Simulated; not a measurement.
**Cr3PtN: convergence with n extra bands**

Crystal: Cr3PtN.

```
CELL_PARAMETERS angstrom
3.91338 0.00000 0.00000
0.00000 3.91338 0.00000
0.00000 0.00000 3.91338
ATOMIC_POSITIONS crystal
Pt 0.99443 0.00263 0.00649
Cr 0.49166 0.50077 0.99523
Cr 0.00396 0.51131 0.50529
Cr 0.49950 0.00148 0.50122
N 0.51706 0.48225 0.49691
```

The cell comes from a database or a generator and needn't be the stable form of this composition.

The cell isn't the ideal one: atoms moved at random, drawn with an rms of 0.05 Å.

| Property | Result |
| --- | --- |
| Program | unnamed code |
| Task | convergence study |
| Functional | PBEsol |
| Potentials or basis | built-in PAW |
| Cutoff | 420 eV (not typed: the program's choice for these potentials) |
| k mesh | 5 × 5 × 5 |
| Occupations | cold, width 0.05 eV |
| Spin | collinear spin, ferromagnetic start |
| Starting moments | [0.0, 3.0, 3.0, 3.0, 0.0] μB |

These are the settings of the first run; the series varies n extra bands, with any setting tied to it.

Hardware: 2 threads of Arm Neoverse V2, on a shared host.

```
n extra bands  energy less the tightest run, at zero smearing (meV/atom)  SCF cycles  CPU time (s)  peak memory (GiB)
            4                                                       0.00          42           180               0.99
            8                                                       0.00          27            78               0.53
           16                                                       0.00          25            81               0.52
           32                                                       0.00          25           100               0.62
```

Against the tightest run, the energy stays within 1 meV/atom from 4 on. The tightest run that finished is the yardstick and may itself not be fully converged.

Caveat, for the tightest run too: only a ferromagnetic start was run, and an antiferromagnetic order may lie lower in energy; the starting moments weren't kept. Spin-orbit coupling is left out, which matters for the levels of Pt.
